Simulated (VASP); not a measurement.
Cs2LiLaCl6, 10 atoms in the cell. The structure is cubic, space group Fm-3m (No. 225). Conventional cell: a = 10.855 Å, b = 10.855 Å, c = 10.855 Å, α = 90.00°, β = 90.00°, γ = 90.00°. Around Cs (site symmetry -43m) lie 12 Cl at 3.84 Å. Li (site symmetry m-3m) has 6 Cl at 2.65 Å as nearest neighbours. Around La (site symmetry m-3m) lie 6 Cl at 2.78 Å. Around Cl (site symmetry 4mm) lie 1 Li at 2.65 Å and 1 La at 2.78 Å. The cell comes from a database or a generator and needn't be the stable form of this composition.

```yaml
Program: VASP 6.6.1
Task: single point
Functional: PBE
Dispersion: D4
Potentials_or_basis: VASP PAW PBE potentials, release 64 (Cs_sv, Li_sv, La, Cl)
Cutoff: 520 eV
k_mesh: 4 × 4 × 4
Occupations: gaussian, width 0.01 eV
Spin: no spin polarisation
Dipole_correction: no
Further_INCAR_settings: ALGO = Fast; EDIFF = 1e-06; NBANDS = 48
```

Potentials or basis: VASP PAW PBE potentials, release 64 (Cs_sv, Li_sv, La, Cl).

Command:

```console
$ cat potpaw_PBE.64/Cs_sv/POTCAR potpaw_PBE.64/Li_sv/POTCAR potpaw_PBE.64/La/POTCAR potpaw_PBE.64/Cl/POTCAR > POTCAR
$ mpirun -np 1 vasp_std > vasp.out
```

Hardware: 1 thread of AMD EPYC 9R45 (Zen 5), with other jobs on the host.

**Question.** Estimate the wall time of this run.

**Answer.** Wall time 7 min on 1 thread of AMD EPYC 9R45 (Zen 5), with other jobs on the host, peak memory 0.54 GiB. Counts: scf iterations 39, k points 8.
